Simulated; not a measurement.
## GeAs: levels along high-symmetry lines

```xyz
2
Lattice="-1.8575 1.8575 2.9160 1.8575 -1.8575 2.9160 1.8575 1.8575 -2.9160" Properties=species:S:1:pos:R:3 pbc="T T T"
Ge    0.0000    0.0000    0.0000
As    0.0000    0.0000    2.4144
```

Atom numbers follow the list: Ge1, As2.

The cell comes from COD entry 1528444, which wasn't checked; take it as a given geometry.

All numbers below come from an electronic-structure code, DFT, PBE, all-electron LAPW, scalar-relativistic.

Settings: a Γ-centred 14×14×14 k mesh, Fermi–Dirac smearing of 0.05 eV, basis error target 0.5 meV/atom, no spin polarisation.

Points in fractions of the reciprocal vectors of this cell: Γ (0, 0, 0), X (0, 0, 0.5), P (0.25, 0.25, 0.25), N (0, 0.5, 0), M (0.5, 0.5, -0.5), S (0.351, 0.649, -0.351), S0 (-0.351, 0.351, 0.351). The path joins them by straight lines in the order Γ–X–P–N–Γ–M–S–S0–Γ; legs that retrace an earlier one aren't tabulated. Energies are in eV from the Fermi level.

**Question.** Is there a gap?

**Answer.** none: with an odd electron count and no spin polarisation the bands can't all be full, a metal in this set-up (spin order or a larger cell could open a gap).

**Question.** List the levels between -20 and 2.5 eV at the symmetry points.

**Answer.** 
Γ: -14.03, -2.51, -0.94 (×2), -0.91
X: -10.81, -6.62, -6.15, -3.84, -2.85, 1.80
P: -10.65, -7.46, -5.25 (×2), -0.52
N: -11.59, -9.21, -2.03, -0.26, 0.68, 1.67
M: -11.41, -8.24, -3.48, -3.05 (×2)
S: -10.95, -8.88, -5.40, -2.09, -0.36
S0: -10.95, -8.88, -5.40, -2.09, -0.36

Run time: the run behind this (2 atoms in its input) took 2.6 min on one thread of Arm Neoverse V1. The command was `dft run input.yaml --threads 1 --pin off --max-ram 2048MiB --backend cpu --events-out ev --progress --plain --runs-dir out`. The host was shared, so the time is rough. The program was a development build.
